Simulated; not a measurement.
## Sr4Al6WO16: field gradients at two levels of theory

Cell: a Materials Project structure (computed, not necessarily an observed phase).

Space group I-43m (No. 217); a = 9.5125 Å.

```csv
site,Wyckoff,site symmetry,x,y,z
Sr,8c,.3m,0.7463,0.2537,0.2537
Al,12d,-4..,0.5000,0.2500,0.0000
W,2a,-43m,0.0000,0.0000,0.0000
O12,24g,..m,0.5020,0.8419,0.1581
O23,8c,.3m,0.3923,0.3923,0.3923
```

One atom of each set is listed; the run and its k-mesh use a cell of 27 atoms with edges of 8.24, 8.24, 8.24 Å.

First run. Computed with an electronic-structure code: DFT, PBE, plane waves and PAW, scalar-relativistic, 420 eV cutoff, Γ-centred 3×3×3 k-points, Fermi–Dirac smearing 0.02 eV.

```tsv
site	V_zz (10²¹ V/m²)	η
Sr	7.65	0.00
Al	1.42	0.00
O12	2.53	0.37
O23	0.94	0.00
```

Second run. The same atoms and settings, except that the functional is r2SCAN and the cutoff is 500 eV.

(1) What does the second run give?

Answers

(1) 

| site | V_zz | η | change of V_zz |
| --- | --- | --- | --- |
| Sr | 7.80 | 0.00 | +0.15 |
| Al | 1.43 | 0.00 | +0.01 |
| O12 | 2.28 | 0.54 | -0.25 |
| O23 | 0.89 | 0.00 | -0.05 |

The largest change of V_zz is on O12, from 2.53 to 2.28. In per cent, |V_zz| changes by +2 on Sr, +1 on Al, -10 to -5 on O (all sites that start above 0.5). Where |V_zz| stays above 0.1, η moves most on O12, from 0.37 to 0.54. Sites without a gradient aren't listed.

Without spin–orbit coupling the gradients at and beside W can be off by some per cent, at some sites by more.
For the first run: The largest force is 0.3 eV/Å, so the atoms aren't at the calculated equilibrium and relaxing them would move these values.
For the second run: With these PAW files V_zz is typically within 2 to 3 % of all-electron values, but misses above 10 % occur on Al.

Run times: of two timed runs behind this (inputs of 27 atoms), the shorter took 38 s of wall time and the longer 83 s, on one thread of Arm Neoverse V1. Launch command: `dft run input.yaml --threads 1 --pin off --max-ram 2560MiB --backend cpu --events-out ev --progress --plain --runs-dir out`. The hosts were shared, and the program was a development build.
